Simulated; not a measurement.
Before relaxation, OH put at a top Si site (Si₂W, I4/mmm (No. 139), (0 0 1) face):

```xyz
8
Lattice="3.2025 0.0000 0.0000 0.0000 3.2025 0.0000 0.0000 0.0000 26.3749" Properties=species:S:1:pos:R:3 pbc="T T T"
Si    0.0000    0.0000    8.5000
W     1.6012    1.6012    9.7935
Si    0.0000    0.0000   11.0870
Si    1.6012    1.6012   12.3506
W     0.0000    0.0000   13.6362
Si    1.6012    1.6012   14.8932
O     1.6012    1.6012   16.6732
H     1.7911    1.9533   17.5532
```

Method: DFT PBEsol, scalar-relativistic, plane waves, PAW. Settings: cutoff 420 eV, Γ-centred mesh 9×9×1 on the computed 8-atom cell, Gaussian smearing of 0.10 eV; no spin polarisation. A dipole correction removes the field between periodic images along c.

Atoms 1, 2, 3 (counted from 1) are held. The cell is fixed. Force threshold 0.03 eV/Å.

| step | E − E_final (eV) | largest force (eV/Å) |
| --- | --- | --- |
| 1 | 0.745 | 3.882 |
| 2 | 0.423 | 2.109 |
| 3 | 0.176 | 2.647 |
| 4 | 0.070 | 1.644 |
| 5 | 0.030 | 1.329 |
| 6 | 0.003 | 0.120 |
| 7 | 0.000 | 0.036 |
| 8 | 0.000 | 0.004 |
| 9 | 0.000 | 0.040 |
| 10 | 0.000 | 0.014 |

(1) What is the final structure?

The end is the local minimum or symmetric point that this start leads to. The slab is only 6.5 Å thick, so the energy isn't converged with thickness.

Spin–orbit coupling is left out, which can shift energies with elements as heavy as these. Spin polarisation was left out, and a magnetic state may lie lower.

Answers

(1)
```yaml
crystal:
  lattice:
    - [3.20250, 0.00000, 0.00000]
    - [0.00000, 3.20250, 0.00000]
    - [0.00000, 0.00000, 26.37489]
  atoms:
    - { symbol: Si, position: [0.00000, 0.00000, 0.32228] }
    - { symbol: W, position: [0.50000, 0.50000, 0.37132] }
    - { symbol: Si, position: [0.00000, 0.00000, 0.42036] }
    - { symbol: Si, position: [0.50008, 0.50005, 0.46872] }
    - { symbol: W, position: [0.00009, 0.00009, 0.51777] }
    - { symbol: Si, position: [0.49995, 0.49793, 0.56790] }
    - { symbol: O, position: [0.50005, 0.47658, 0.63102] }
    - { symbol: H, position: [0.50786, 0.75162, 0.64716] }
```

Cost: 1 run of about 6.1 core-minutes, on Arm Neoverse V2 (shared hosts).